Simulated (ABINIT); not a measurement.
# MgSe (Fm-3m) in ABINIT: single point with PBE

Aim: the single point of MgSe with PBE.

All numbers are computed with ABINIT 10.8.3 (patched build); they aren't measurements. Logs are shortened: lines on timing, memory, paths and dates and some standing lists are left out, and cuts for length are marked. The log counts tension as positive stress, the text compression.

### 1 The structure

It takes space group Fm-3m (No. 225, cubic). The conventional cell has a = 5.451 Å, b = 5.451 Å, c = 5.451 Å, α = 90.00°, β = 90.00°, γ = 90.00°. Se (site symmetry m-3m) has 6 Mg at 2.73 Å as nearest neighbours. Mg (site symmetry m-3m) is surrounded by 6 Se at 2.73 Å.

### 2 Single point, PBE

File run.abi:

```
# Pseudopotentials
pp_dirpath "./"
pseudos "Se.upf, Mg.upf"

# Structure
acell 3.8544390642 3.8544390642 3.8544390642 Angstrom
rprim
     0.0000000000     0.7071067812     0.7071067812
     0.7071067812     0.0000000000     0.7071067812
     0.7071067812     0.7071067812     0.0000000000
ntypat 2
znucl 34 12
natom 2
typat 1 2
xred
     0.5000000000     0.5000000000     0.5000000000
     0.0000000000     0.0000000000     0.0000000000

# Plane-wave basis
ecut 40.0

# k points
kptopt 1
ngkpt 6 6 6
nshiftk 1
shiftk 0.0 0.0 0.0

# Exchange and correlation
ixc 11

# Bands and occupations
nband 17
occopt 3
tsmear 0.05 eV

# SCF cycle
nstep 100
tolvrs 1.0e-10

# Output
iomode 3
prtwf 0
prtden 0
prteig 0
prtebands 0
enunit 1
prtvol 2
```

Potentials or basis: PseudoDojo NC SR PBE v0.4.1 standard.

Run with:

```bash
$ mpirun --bind-to none -np 4 abinit run.abi > log 2>&1
```

run.abo:

```text
.Version 10.8.3 of ABINIT
 Symmetries : space group Fm -3 m (#225); Bravais cF (face-center cubic)
================================================================================
 Values of the parameters that define the memory need of the present run
     intxc =       0    ionmov =       0      iscf =       7    lmnmax =       6
     lnmax =       6     mgfft =      45  mpssoang =       3    mqgrid =    3001
     natom =       2  nloc_mem =       1    nspden =       1   nspinor =       1
    nsppol =       1      nsym =      48    n1xccc =    2501    ntypat =       2
    occopt =       3   xclevel =       2
       mpw =        3317          nfft =       91125          nkpt =          16
================================================================================
================================================================================

--------------------------------------------------------------------------------
------------- Echo of variables that govern the present computation ------------
--------------------------------------------------------------------------------
 -outvars: echo values of preprocessed input variables --------
            acell      7.2838342003E+00  7.2838342003E+00  7.2838342003E+00 Bohr
              amu      7.89600000E+01  2.43050000E+01
             ecut      4.00000000E+01 Hartree
           enunit           1
              ixc          11
         kptrlatt        6    0    0      0    6    0      0    0    6
          kptrlen      4.37030052E+01
            natom           2
            nband          17
            ngfft          45      45      45
             nkpt          16
            nstep         100
             nsym          48
           ntypat           2
           occopt           3
           prtden           0
        prtebands           0
           prteig           0
           prtvol           2
            prtwf           0
            rprim      0.0000000000E+00  7.0710678120E-01  7.0710678120E-01
                       7.0710678120E-01  0.0000000000E+00  7.0710678120E-01
                       7.0710678120E-01  7.0710678120E-01  0.0000000000E+00
          spgroup         225
           tolvrs      1.00000000E-10
           tsmear      1.83746611E-03 Hartree
            typat      1  2
           xangst      2.7255000000E+00  2.7255000000E+00  2.7255000000E+00
                       0.0000000000E+00  0.0000000000E+00  0.0000000000E+00
            xcart      5.1504485562E+00  5.1504485562E+00  5.1504485562E+00
                       0.0000000000E+00  0.0000000000E+00  0.0000000000E+00
             xred      5.0000000000E-01  5.0000000000E-01  5.0000000000E-01
                       0.0000000000E+00  0.0000000000E+00  0.0000000000E+00
            znucl       34.00000   12.00000

================================================================================

 chkinp: Checking input parameters for consistency.

================================================================================
== DATASET  1 ==================================================================

--- !DatasetInfo
iteration_state: {dtset: 1, }
dimensions: {natom: 2, nkpt: 16, mband: 17, nsppol: 1, nspinor: 1, nspden: 1, mpw: 3317, }
cutoff_energies: {ecut:  40.0, pawecutdg:  -1.0, }
electrons: {nelect:   2.60000000E+01, charge:   0.00000000E+00, occopt:   3.00000000E+00, tsmear:   1.83746611E-03, }
meta: {optdriver: 0, ionmov: 0, optcell: 0, iscf: 7, paral_kgb: 0, }
...

 Exchange-correlation functional for the present dataset will be:
  GGA: Perdew-Burke-Ernzerhof functional - ixc=11
  J.P.Perdew, K.Burke, M.Ernzerhof, PRL 77, 3865 (1996)

 Real(R)+Recip(G) space primitive vectors, cartesian coordinates (Bohr,Bohr^-1):
 R(1)=  0.0000000  5.1504486  5.1504486  G(1)= -0.0970789  0.0970789  0.0970789
 R(2)=  5.1504486  0.0000000  5.1504486  G(2)=  0.0970789 -0.0970789  0.0970789
 R(3)=  5.1504486  5.1504486  0.0000000  G(3)=  0.0970789  0.0970789 -0.0970789
 Unit cell volume ucvol=  2.7325314E+02 bohr^3
[... 90 lines left out ...]
  6.13E-15 2.26E-15 2.26E-15 1.73E-15 8.09E-16 8.26E-16 2.56E-15 4.05E-15
  4.04E-15 6.90E-15 4.79E-15 5.08E-16 5.22E-16 8.21E-15 9.46E-15 9.10E-15
  2.06E-09
   0.5000  0.0000  0.0000    1  1.10818E-14 kpt; spin; max resid(k); each band:
  6.92E-15 2.32E-15 2.32E-15 1.43E-15 7.27E-16 7.15E-16 2.59E-15 4.21E-15
  4.21E-15 5.10E-15 4.03E-15 1.53E-16 1.93E-16 8.06E-15 7.11E-15 7.43E-15
  1.11E-14
   0.1667  0.1667  0.0000    1  3.06485E-10 kpt; spin; max resid(k); each band:
[... 32 lines left out ...]
  5.25E-15 1.70E-15 9.22E-17 2.41E-15 7.20E-17 6.59E-17 2.98E-15 4.49E-15
  2.45E-15 1.90E-15 3.67E-15 4.84E-15 2.65E-15 8.68E-15 2.66E-15 1.71E-07
  1.82E-07
   0.5000  0.3333  0.1667    1  3.14904E-11 kpt; spin; max resid(k); each band:
  5.34E-15 2.22E-15 2.28E-15 2.42E-15 1.04E-15 1.05E-16 3.24E-15 1.45E-15
  4.73E-15 5.71E-15 3.55E-15 2.07E-15 2.27E-15 8.77E-15 3.32E-15 1.01E-14
  3.15E-11
  -0.3333  0.3333  0.1667    1  9.05782E-14 kpt; spin; max resid(k); each band:
  5.28E-15 1.85E-15 2.34E-15 1.96E-15 2.31E-15 1.50E-16 2.13E-15 1.89E-15
  4.68E-15 3.06E-15 3.34E-15 2.59E-15 2.58E-15 7.42E-15 8.86E-15 1.06E-14
  9.06E-14
  -0.3333  0.5000  0.1667    1  3.79053E-14 kpt; spin; max resid(k); each band:
  5.49E-15 1.77E-15 1.97E-15 2.42E-15 2.04E-15 7.61E-17 2.01E-15 1.33E-15
  4.75E-15 2.95E-15 2.61E-15 2.00E-15 4.52E-15 8.49E-15 2.83E-15 1.06E-14
  3.79E-14
 reduced coordinates (array xred) for    2 atoms
       0.500000000000      0.500000000000      0.500000000000
       0.000000000000      0.000000000000      0.000000000000
 rms dE/dt=  0.0000E+00; max dE/dt=  0.0000E+00; dE/dt below (all hartree)
    1       0.000000000000      0.000000000000      0.000000000000
    2       0.000000000000      0.000000000000      0.000000000000

 cartesian coordinates (angstrom) at end:
    1      2.72550000001800     2.72550000001800     2.72550000001800
    2      0.00000000000000     0.00000000000000     0.00000000000000

 cartesian forces (hartree/bohr) at end:
    1     -0.00000000000000    -0.00000000000000    -0.00000000000000
    2     -0.00000000000000    -0.00000000000000    -0.00000000000000
 frms,max,avg= 0.0000000E+00 0.0000000E+00   0.000E+00  0.000E+00  0.000E+00 h/b

 cartesian forces (eV/Angstrom) at end:
    1     -0.00000000000000    -0.00000000000000    -0.00000000000000
    2     -0.00000000000000    -0.00000000000000    -0.00000000000000
 frms,max,avg= 0.0000000E+00 0.0000000E+00   0.000E+00  0.000E+00  0.000E+00 e/A
 length scales=  7.283834200338  7.283834200338  7.283834200338 bohr
              =  3.854439064200  3.854439064200  3.854439064200 angstroms
 Fermi (or HOMO) energy (eV) =   5.12798   Average Vxc (eV)= -10.06069
 Eigenvalues (   eV  ) for nkpt=  16  k points:
 kpt#   1, nband= 17, wtk=  0.00463, kpt=  0.0000  0.0000  0.0000 (reduced coord)
 -71.18724  -42.06467  -42.06467  -42.05686  -42.05686  -42.05686  -37.93985  -37.93985
 -37.93985   -8.72969    4.21567    4.21567    4.21567    6.81199   11.66710   11.66710
  11.66710
 kpt#   2, nband= 17, wtk=  0.03704, kpt=  0.1667  0.0000  0.0000 (reduced coord)
 -71.18721  -42.06477  -42.06477  -42.05685  -42.05681  -42.05681  -37.94076  -37.93992
 -37.93992   -8.49744    2.38868    4.04895    4.04895    8.11276   11.37253   11.83909
  11.83909
 kpt#   3, nband= 17, wtk=  0.03704, kpt=  0.3333  0.0000  0.0000 (reduced coord)
 -71.18714  -42.06486  -42.06486  -42.05677  -42.05663  -42.05663  -37.94250  -37.93997
 -37.93997   -7.94684    0.20165    3.76315    3.76315    8.23519   10.78373   10.78373
  12.81324
 kpt#   4, nband= 17, wtk=  0.01852, kpt=  0.5000  0.0000  0.0000 (reduced coord)
 -71.18710  -42.06493  -42.06493  -42.05673  -42.05656  -42.05656  -37.94338  -37.94001
 -37.94001   -7.60579   -0.72956    3.63831    3.63831    8.04675   10.32962   10.32962
  12.87088
 kpt#   5, nband= 17, wtk=  0.02778, kpt=  0.1667  0.1667  0.0000 (reduced coord)
[... 32 lines left out ...]
 -71.18706  -42.06493  -42.06447  -42.05708  -42.05623  -42.05623  -37.94303  -37.94123
 -37.94123   -7.28904   -0.04032    2.43378    2.43378    6.02823    8.19851   15.95861
  16.41588
 kpt#  14, nband= 17, wtk=  0.11111, kpt=  0.5000  0.3333  0.1667 (reduced coord)
 -71.18709  -42.06491  -42.06464  -42.05685  -42.05651  -42.05639  -37.94233  -37.94129
 -37.94041   -7.57716    0.37712    1.93308    2.90850    8.63188   10.43554   10.74902
  13.44457
 kpt#  15, nband= 17, wtk=  0.11111, kpt= -0.3333  0.3333  0.1667 (reduced coord)
 -71.18707  -42.06485  -42.06475  -42.05667  -42.05664  -42.05632  -37.94257  -37.94159
 -37.94064   -7.34801    0.17125    1.41419    2.52301    8.78440   10.21438   12.55424
  12.55925
 kpt#  16, nband= 17, wtk=  0.05556, kpt= -0.3333  0.5000  0.1667 (reduced coord)
 -71.18706  -42.06485  -42.06460  -42.05689  -42.05644  -42.05624  -37.94257  -37.94168
 -37.94107   -7.26187    0.39251    1.54236    1.82376    7.81154   10.04004   12.43659
  13.72093
 Total charge density [el/Bohr^3]
)     Maximum=    3.3901E+00  at reduced coord.    0.9778    0.9778    0.9778
)Next maximum=    3.3901E+00  at reduced coord.    0.0667    0.9778    0.9778
)     Minimum=    5.2400E-03  at reduced coord.    0.2444    0.2444    0.2444
)Next minimum=    5.2400E-03  at reduced coord.    0.2667    0.2444    0.2444
   Integrated=    2.6000E+01

--- !EnergyTerms
iteration_state     : {dtset: 1, }
comment             : Components of total free energy in Hartree
kinetic             :  1.12341437728469E+02
hartree             :  5.42566251172800E+01
xc                  : -3.22055445256597E+01
Ewald energy        : -9.61530534633124E+01
psp_core            :  3.68822315980663E+00
local_psp           : -1.51573993977319E+02
non_local_psp       : -7.10764625553728E+01
internal            : -1.80722768516108E+02
'-kT*entropy'       : -3.01565300866006E-11
total_energy        : -1.80722768516138E+02
total_energy_eV     : -4.91771705753566E+03
band_energy         : -2.91836758836539E+01
...

 Cartesian components of stress tensor (hartree/bohr^3)
  sigma(1 1)= -6.40345131E-05  sigma(3 2)=  0.00000000E+00
  sigma(2 2)= -6.40345131E-05  sigma(3 1)=  0.00000000E+00
  sigma(3 3)= -6.40345131E-05  sigma(2 1)=  0.00000000E+00

-Cartesian components of stress tensor (GPa)         [Pressure=  1.8840E+00 GPa]
- sigma(1 1)= -1.88396042E+00  sigma(3 2)=  0.00000000E+00
- sigma(2 2)= -1.88396042E+00  sigma(3 1)=  0.00000000E+00
- sigma(3 3)= -1.88396042E+00  sigma(2 1)=  0.00000000E+00

== END DATASET(S) ==============================================================
================================================================================

 -outvars: echo values of variables after computation  --------
            acell      7.2838342003E+00  7.2838342003E+00  7.2838342003E+00 Bohr
           etotal     -1.8072276852E+02
            fcart     -0.0000000000E+00 -0.0000000000E+00 -0.0000000000E+00
                      -0.0000000000E+00 -0.0000000000E+00 -0.0000000000E+00
            rprim      0.0000000000E+00  7.0710678120E-01  7.0710678120E-01
                       7.0710678120E-01  0.0000000000E+00  7.0710678120E-01
                       7.0710678120E-01  7.0710678120E-01  0.0000000000E+00
           strten     -6.4034513102E-05 -6.4034513102E-05 -6.4034513102E-05
                       0.0000000000E+00  0.0000000000E+00  0.0000000000E+00
           xangst      2.7255000000E+00  2.7255000000E+00  2.7255000000E+00
                       0.0000000000E+00  0.0000000000E+00  0.0000000000E+00
             xred      5.0000000000E-01  5.0000000000E-01  5.0000000000E-01
                       0.0000000000E+00  0.0000000000E+00  0.0000000000E+00
 Calculation completed.
```

It took 7.3 s on 4 MPI ranks of Arm Neoverse V2, shared host; peak memory 0.32 GiB.

What came out:

- Free energy: -4917.7171 eV
- Pressure: 1.9 GPa
- Band gap on the k mesh: 1.81 eV, indirect (least direct gap 2.60 eV)
- Valence electrons inside the program's atomic spheres: Se 13.34; Mg 8.25

A k mesh can miss the band edges. Expect the measured gap to be larger: semilocal functionals such as PBE lack the derivative discontinuity.
